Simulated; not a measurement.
Trial inputs on ZnPd

All trials start from this input:

```yaml
crystal:
  lattice:
    - [2.8910708883, 0.0, 0.0]
    - [0.0, 2.8910708883, 0.0]
    - [0.0, 0.0, 3.34912441]
  atoms:
    - { symbol: Zn, position: [0.5, 0.5, 0.5] }
    - { symbol: Pd, position: [0.0, 0.0, 0.0] }
basis:
  ecutwfc: 420
kpoints:
  mp_grid: { grid: [6, 6, 4] }
hamiltonian:
  xc: pbe
scf:
  occupations: { method: gaussian, width: 0.1 }
output:
  forces: true
  stress: true
  eigenvalues: true
```

Command:

```bash
dft run input.yaml --threads 1 --pin off --max-ram 1331MiB --backend cpu --events-out ev --progress --plain --runs-dir out
```

The run converges in 6 SCF iterations on 30 irreducible k-points: pressure 4.44 GPa, no gap.

These settings were drawn at random to show what each does; none of the numbers is a converged property of the crystal. Each trial's input is given as a difference from the reference's; energies are extrapolated to zero smearing where there is one, and pressure is positive in compression.

**Question.** Trial 1:

```diff
 basis:
-  ecutwfc: 420
+  ecutwfc: "15 Ha"
 kpoints:
-  mp_grid: { grid: [6, 6, 4] }
+  mp_grid: { kspacing: 0.89 }
+  band_path: { path: [[0, 0, 0], [0.5, 0, 0], [0.5, 0.5, 0.5]], npoints: 4 }
 hamiltonian:
+  dispersion: none
```

How does this run end?

**Answer.** The run converges in 6 SCF iterations on 6 irreducible k-points: pressure 5.38 GPa, no gap. It warns that the cutoff lies under the recommended one, 420 eV for these potentials.

**Question.** Trial 2:

```diff
 basis:
-  ecutwfc: 420
+  ecutwfc: "38 Ry"
 kpoints:
-  mp_grid: { grid: [6, 6, 4] }
+  mp_grid: { grid: [2, 2, 2], shift: [0.25, 0.25, 0.25] }
 hamiltonian:
-  xc: pbe
+  xc: blyp
```

How does this run end?

**Answer.** The run converges in 6 SCF iterations on 6 irreducible k-points: pressure 13.28 GPa, no gap. It warns that the mesh lowers the symmetry.

Wall time of the runs with 2 atoms in the input: BLYP single point, 1.8 s; PBE single point (2 runs), 1.6 to 2.4 s each. They ran on one thread (processor not recorded). This isn't a like-for-like benchmark. The program was a development build.
